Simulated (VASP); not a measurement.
CaS (Oldhamite), 2 atoms in the cell. The typed cell holds 2 atoms: a = 4.021 Å, b = 4.021 Å, c = 4.021 Å, α = 60.00°, β = 60.00°, γ = 60.00°.  The cell isn't the ideal one: atoms moved at random, drawn with an rms of 0.05 Å.

* Program: VASP 6.6.1
* Task: single point
* Functional: PBE
* Potentials or basis: VASP PAW PBE potentials, release 64 (Ca_sv, S)
* Cutoff: 520 eV
* k mesh: 8 × 8 × 8
* Occupations: fermi-dirac, width 0.05 eV
* Spin: no spin polarisation
* Further INCAR settings: ALGO = Normal; EDIFF = 1e-07; NBANDS = 15

Potentials or basis: VASP PAW PBE potentials, release 64 (Ca_sv, S).

Launch:

```sh
$ cat potpaw_PBE.64/Ca_sv/POTCAR potpaw_PBE.64/S/POTCAR > POTCAR
$ mpirun -np 1 vasp_std > vasp.out
```

Hardware: 1 thread of Intel(R) Xeon(R) Platinum 8488C (Sapphire Rapids), with other jobs on the host.

Problem. How long does it take, and how much memory?

Solution. It took 2.4 min on 1 thread of Intel(R) Xeon(R) Platinum 8488C (Sapphire Rapids) (shared host), peak memory 0.3 GiB. Counts: scf iterations 13, k points 260.
